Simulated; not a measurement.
Task: a band structure of GaSe, space group R3m, with the DFT code, driven from Python. Give the script and its output. Use: LDA, PAW, cutoff 450 eV, 6×6×6 k-points, Fermi-Dirac smearing of 0.05 eV.

```xyz
4
Lattice="1.8871 1.0895 8.7047 -1.8871 1.0895 8.7047 0.0000 -2.1790 8.7047" Properties=species:S:1:pos:R:3 pbc="T T T"
Ga    0.0000    0.0000   24.8916
Ga    0.0000    0.0000    1.2133
Se    0.0000    0.0000    6.3282
Se    0.0000    0.0000   11.0730
```

`run_bands.py`:
```python
"""Band structure of GaSe."""

from dataclasses import dataclass

import dft
from ase import Atoms
import numpy as np


@dataclass(frozen=True)
class Options:
    cutoff: int = 450
    mesh: tuple[int, ...] = (6, 6, 6)
    xc: str = "lda"
    smearing: str = "fermi_dirac"
    width_ev: float = 0.05
    extra_bands: int = 10


cfg = Options()

atoms = Atoms(
    ["Ga", "Ga", "Se", "Se"],
    scaled_positions=[
        (0.95318656, 0.95318656, 0.95318656),
        (0.04646048, 0.04646048, 0.04646048),
        (0.24232763, 0.24232763, 0.24232763),
        (0.42402533, 0.42402533, 0.42402533),
    ],
    cell=[
        (1.88709027, 1.08951207, 8.70469863),
        (-1.88709027, 1.08951207, 8.70469863),
        (0.0, -2.17902415, 8.70469863),
    ],
    pbc=True,
)
cell = dft.Crystal.from_ase(atoms)

# high-symmetry points in fractions of the reciprocal vectors
path = [
    ("H_0", (-0.17711, 0.17711, -0.5)),
    ("L", (0.0, 0.0, -0.5)),
    ("G", (0.0, 0.0, 0.0)),
    ("S_0", (0.0, 0.33856, -0.33856)),
]
model = (
    cell.calculation()
    .pseudopotentials("paw")
    .basis(cfg.cutoff)
    .kpoints(*cfg.mesh)
    .functional(cfg.xc)
    .occupations(cfg.smearing, width=cfg.width_ev)
    .band_structure([point for _, point in path], intervals=4)
    .scf(extra_bands=cfg.extra_bands)
    .band_table()
    .density_of_states(energy_step=0.05, projected=True)
)
session = model.session()
planned = session.plan(threads=1)
res = planned.execute()
summary = res.report

n_atoms = len(summary["lattice"]["sites"])
print("F =", round(summary["free_energy_ev"], 4), "eV for", n_atoms, "atoms")
print("E(sigma -> 0) =", round(summary["energy_sigma0_ev"], 4), "eV, TS =", round(summary["entropy_ts_ev"], 5), "eV")
print("closed by", summary["closed_by"], "after", summary["n_iterations"], "iterations")

gap = None if "band_edges_ev" not in summary else summary["band_edges_ev"][1] - summary["band_edges_ev"][0]
print("gap on the k mesh:", "withheld (metal, or smearing too wide to tell)" if gap is None else f"{gap:.3f} eV")
print("lowest empty less highest filled band, by band count:", round(summary["gap_by_band_count_ev"], 3), "eV")

dos = res.density_of_states()
energy = np.asarray(dos.energies_ev) - dos.fermi_ev
projected = res.projected_density_of_states()
# electrons in each projected shell, from the curves below the Fermi level
step = energy[1] - energy[0]
for index, site in enumerate(projected.sites):
    for shell in site.shells:
        curve = sum(np.sum(part.g_bin_mean_per_ev, axis=0) for part in shell.curves)
        print(f"site {index} {site.species:2s} {shell.label:3s} filled {curve[energy <= 0].sum() * step:7.3f}  at E_F {np.interp(0, energy, curve):7.3f} /eV")

bands = res.band_structure()
fermi = bands.fermi_energy_ev
print(f"zero of the bands: {fermi:.3f} eV, the Fermi level found on the SCF mesh")
for spin, channel in enumerate(bands.channels):
    levels = channel.eigenvalues_ev - fermi
    crossing = [b for b in range(levels.shape[1]) if levels[:, b].min() < 0 < levels[:, b].max()]
    print(f"channel {spin}: bands that cross the Fermi level on this path:", [b + 1 for b in crossing] or "none")
    shown = crossing or sorted(np.argsort(np.abs(levels).min(axis=0))[:2])
    for k, row in zip(bands.kpoints_frac, levels[:, shown]):
        print(f"{k[0]:7.3f} {k[1]:7.3f} {k[2]:7.3f}  ", " ".join(f"{e:8.3f}" for e in row))
```

```console
$ python run_bands.py
F = -18182.5683 eV for 4 atoms
E(sigma -> 0) = -18182.5683 eV, TS = 0.0 eV
closed by deck_thresholds after 7 iterations
gap on the k mesh: withheld (metal, or smearing too wide to tell)
lowest empty less highest filled band, by band count: 1.111 eV
site 0 Ga 4S  filled   1.174  at E_F   0.000 /eV
site 0 Ga 4P  filled   1.761  at E_F   0.000 /eV
site 0 Ga 3D  filled   9.989  at E_F   0.000 /eV
site 1 Ga 4S  filled   1.174  at E_F   0.000 /eV
site 1 Ga 4P  filled   1.761  at E_F   0.000 /eV
site 1 Ga 3D  filled   9.989  at E_F   0.000 /eV
site 2 Se 4S  filled   1.714  at E_F   0.000 /eV
site 2 Se 4P  filled   4.299  at E_F   0.000 /eV
site 2 Se 3D  filled  10.000  at E_F   0.000 /eV
site 3 Se 4S  filled   1.715  at E_F   0.000 /eV
site 3 Se 4P  filled   4.300  at E_F   0.000 /eV
site 3 Se 3D  filled   9.999  at E_F   0.000 /eV
zero of the bands: 6.159 eV, the Fermi level found on the SCF mesh
channel 0: bands that cross the Fermi level on this path: none
 -0.177   0.177  -0.500     -2.373    1.547
 -0.133   0.133  -0.500     -2.299    1.679
 -0.089   0.089  -0.500     -2.262    1.840
 -0.044   0.044  -0.500     -2.276    1.405
 -0.000  -0.000  -0.500     -2.310    1.073
 -0.000  -0.000  -0.375     -1.828    1.167
 -0.000  -0.000  -0.250     -1.267    1.575
  0.000   0.000  -0.125     -1.249    1.939
  0.000   0.000   0.000     -1.473    1.181
 -0.000   0.085  -0.085     -1.233    2.127
 -0.000   0.169  -0.169     -1.300    2.278
  0.000   0.254  -0.254     -1.923    2.003
 -0.000   0.339  -0.339     -2.358    1.551
```

Reading the output:
- Total energies depend on the potentials; only differences at equal settings carry meaning. A total without «per atom» is that of the cell as typed.
- Semilocal gaps usually lie well under measured ones.
- Projections exist only for the shells that the potentials hold, some of them semicore, and samples at single energies can miss narrow peaks.
- In a crystal with a gap the Fermi level's place inside it depends on smearing and mesh.
- The crystal has a gap of about 1.11 eV on the mesh; bins of finite width blur the band edges.
- This cell is a computed structure, which may not be the phase found in nature.
- Levels are Kohn-Sham eigenvalues on this mesh, without spin-orbit coupling.
- The computed bands are complete only to about 8.3 eV above the Fermi level; beyond that the density of states is undercounted.
- Timing: 14 s on 1 thread of Arm Neoverse V2 (shared host), peak memory 0.45 GiB.

(Lines on the test bed's own set-up are left out of the output.)
